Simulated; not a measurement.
**Mo2N: enthalpy under pressure, worked through**

These are results of DFT r2SCAN, scalar-relativistic, plane waves, PAW, not measurements. Settings: 500 eV cutoff, 18×18×18 k-mesh, Gaussian smearing of 0.10 eV, no spin polarisation.

Reference structure (relaxed):

```yaml
crystal:
  lattice:
    - [1.44029, 0.83155, 4.99083]
    - [-1.44029, 0.83155, 4.99083]
    - [0.00000, -1.66310, 4.99083]
  atoms:
    - { symbol: Mo, position: [0.24283, 0.24283, 0.24283] }
    - { symbol: Mo, position: [0.75717, 0.75717, 0.75717] }
    - { symbol: N, position: [0.00000, 0.00000, 0.00000] }
```

Cell and atoms were relaxed at each target pressure within the start's symmetry (R-3m), at zero temperature; other phases can be more stable under pressure. H = E + PV with P the target; E is the free energy at the smearing used, whose derivative the pressure is, per atom and counted from zero pressure.

A cell with an odd number of electrons and no spin polarisation is a metal by construction and may be lower with spin.

```tsv
P (GPa)	V (Å³/atom)	E − E0 (meV)	H − H0 (meV)
0	11.955	0.0	0.0
1	11.918	0.1	74.5
4	11.812	1.7	296.7
12	11.553	14.5	879.8
25	11.183	56.7	1801.7
50	10.611	188.7	3500.2
90	9.923	485.2	6059.1
```

Problem. Thermodynamics gives dH/dP = V along a relaxed path. Integrate V over P by the trapezoid rule and compare with the computed enthalpies.

Solution. With 1 eV/Å³ = 160.22 GPa, each step adds the mean volume times ΔP / 160.22:
```tsv
P (GPa)	∫V dP (meV)	H − H0 (meV)	difference (meV)
1	74.5	74.5	0.0
4	296.7	296.7	0.0
12	880.0	879.8	0.2
25	1802.4	1801.7	0.7
50	3502.7	3500.2	2.6
90	6066.0	6059.1	6.9
```

V(P) curves upward, so the trapezoid rule runs high; integrating a smooth curve through the same points (P as a polynomial of degree 4 in ln V) puts that excess at about 6.8 meV at 90 GPa, against the 6.9 meV found.

Problem. At 90 GPa, how much of the enthalpy change is stored energy and how much is the PV term?

Solution. E rises by 485 meV/atom and PV is 90 × 9.923 / 160.22 = 5574 meV/atom, so PV makes 92 % of ΔH. So between rival structures at high pressure a small difference in volume can outweigh the difference in energy: 1 % of this volume is worth 55.7 meV/atom at this pressure.

Problem. What bulk modulus do the lowest pressures give?

Solution. From the pressures that the runs reached, -1.00 GPa (11.992 Å³) and 1.00 GPa (11.918 Å³), B = −ΔP/Δln V = 2.00 / 0.0062 = 325 GPa, a mean over that range.

Cost: 8 of the runs behind this (inputs of 3 atoms) took 2.7 to 4.1 min of wall time each (median 3.4 min), on one thread of Intel Xeon Platinum 8259CL (Skylake/Cascade Lake) or Intel Xeon Platinum 8488C (Sapphire Rapids). Of these: r2SCAN cell relaxation, 4.1 min. Launch command: `dft run input.yaml --threads 1 --pin off --max-ram 2560MiB --backend cpu --events-out ev --progress --plain --runs-dir out`. The hosts were shared with other jobs. The program was a development build.
